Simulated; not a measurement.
## Energy landscape near a CsSO3 structure

Method: DFT PBEsol, scalar-relativistic, plane waves, PAW.

Plane waves to 420 eV, a k mesh through Γ of 9×9×9 on the computed 5-atom cell and Gaussian smearing (0.10 eV); no spin polarisation.

Reference cell:

```
CELL_PARAMETERS angstrom
3.14772 1.81734 3.48904
-3.14772 1.81734 3.48904
0.00000 -3.63467 3.48904
ATOMIC_POSITIONS crystal
Cs 0.99637 0.99637 0.99637
S 0.44234 0.44234 0.44234
O 0.53633 0.53633 0.13943
O 0.13943 0.53633 0.53633
O 0.53633 0.13943 0.53633
```

Each variant moves atoms of this cell by the vectors given, if any (Å), and then applies a symmetric strain (tensor components, Cartesian axes). The reference cell isn't relaxed at this level. Energies are per atom at zero smearing, counted from the lowest variant. Pressure is positive in compression.

1. no strain; moves: O4 (0.026, 0.032, 0.019)
2. strain (xx yy zz yz xz xy, %) -6.35 -6.35 2.65 0.00 0.00 0.00; moves: Cs1 (0.000, 0.000, 0.455); S2 (0.000, 0.000, -0.183); O3 (-0.123, 0.029, -0.091); O4 (0.036, -0.121, -0.091); O5 (0.086, 0.092, -0.091)
3. strain (xx yy zz yz xz xy, %) 5.12 5.12 3.62 0.00 0.00 0.00; moves: Cs1 (0.000, 0.000, 0.098); S2 (0.000, 0.000, -0.053); O3 (0.000, 0.041, -0.015); O4 (-0.035, -0.020, -0.015); O5 (0.035, -0.020, -0.015)
4. strain (xx yy zz yz xz xy, %) 2.79 2.79 1.29 0.00 0.00 0.00; moves: Cs1 (0.000, 0.000, 0.095); S2 (0.000, 0.000, -0.092); O3 (0.000, -0.013, -0.001); O4 (0.011, 0.007, -0.001); O5 (-0.011, 0.007, -0.001)
5. strain (xx yy zz yz xz xy, %) 7.92 7.92 -1.08 0.00 0.00 0.00; moves: Cs1 (0.000, 0.000, -0.078); S2 (0.000, 0.000, 0.468); O3 (0.000, -0.110, -0.130); O4 (0.095, 0.055, -0.130); O5 (-0.095, 0.055, -0.130)
6. strain (xx yy zz yz xz xy, %) 0.59 0.59 -5.41 0.00 0.00 0.00; moves: Cs1 (0.000, 0.000, -0.054); S2 (0.000, 0.000, -0.173); O3 (0.000, -0.009, 0.075); O4 (0.008, 0.004, 0.075); O5 (-0.008, 0.004, 0.075)
7. strain (xx yy zz yz xz xy, %) -1.24 -1.24 -4.24 0.00 0.00 0.00; moves: Cs1 (0.000, 0.000, 0.019); S2 (0.000, 0.000, -0.057); O3 (0.000, -0.013, 0.013); O4 (0.011, 0.006, 0.013); O5 (-0.011, 0.006, 0.013)
8. strain (xx yy zz yz xz xy, %) 2.75 2.75 -3.25 0.00 0.00 0.00; moves: Cs1 (0.000, 0.000, 0.258); S2 (0.000, 0.000, -0.197); O3 (0.000, -0.044, -0.021); O4 (0.038, 0.022, -0.021); O5 (-0.038, 0.022, -0.021)
9. strain (xx yy zz yz xz xy, %) 0.79 0.79 9.79 0.00 0.00 0.00; moves: Cs1 (0.000, 0.000, -0.164); S2 (0.000, 0.000, 0.182); O3 (-0.104, 0.082, -0.006); O4 (-0.019, -0.131, -0.006); O5 (0.123, 0.049, -0.006)
10. strain (xx yy zz yz xz xy, %) -2.05 -2.05 -5.05 0.00 0.00 0.00; moves: Cs1 (0.000, 0.000, 0.447); S2 (0.000, 0.000, -0.040); O3 (0.000, -0.136, -0.136); O4 (0.118, 0.068, -0.136); O5 (-0.118, 0.068, -0.136)
11. strain (xx yy zz yz xz xy, %) 5.02 5.02 3.52 0.00 0.00 0.00; moves: Cs1 (0.000, 0.000, -0.043); S2 (0.000, 0.000, -0.006); O3 (0.000, -0.071, 0.016); O4 (0.062, 0.036, 0.016); O5 (-0.062, 0.036, 0.016)
12. strain (xx yy zz yz xz xy, %) 3.00 3.00 9.00 0.00 0.00 0.00; moves: Cs1 (0.000, 0.000, 0.111); S2 (0.000, 0.000, -0.158); O3 (0.000, -0.063, 0.016); O4 (0.054, 0.031, 0.016); O5 (-0.054, 0.031, 0.016)

```csv
result,ΔE (meV/atom),P (GPa),largest force (eV/Å)
A,159.5,3.55,6.20
B,33.0,-2.28,1.81
C,27.7,4.14,3.36
D,724.1,-9.91,9.65
E,354.8,-10.11,7.22
F,106.0,2.56,5.02
G,0.0,-0.10,1.86
H,147.8,10.87,4.42
I,392.5,20.05,10.35
J,172.2,-8.28,3.63
K,111.3,2.97,4.52
L,24.3,-1.57,0.25
```

Problem. Which variant gave which result?

Solution. A is 6, B is 4, C is 7, D is 5, E is 9, F is 8, G is 1, H is 2, I is 10, J is 3, K is 12, L is 11.

 The cell has an odd number of electrons and was run without spin polarisation, which forces a half-filled band: energy, forces and stress belong to that artificial state.

Cost: 12 timed runs behind this (PBEsol single point; inputs of 5 atoms) took 27 s to 3 min of wall time each (median 41 s), on one thread (processor not recorded). Launch command: `dft run input.yaml --threads 1 --pin off --max-ram 1331MiB --backend cpu --events-out ev --progress --plain --runs-dir out`. The program was a development build.
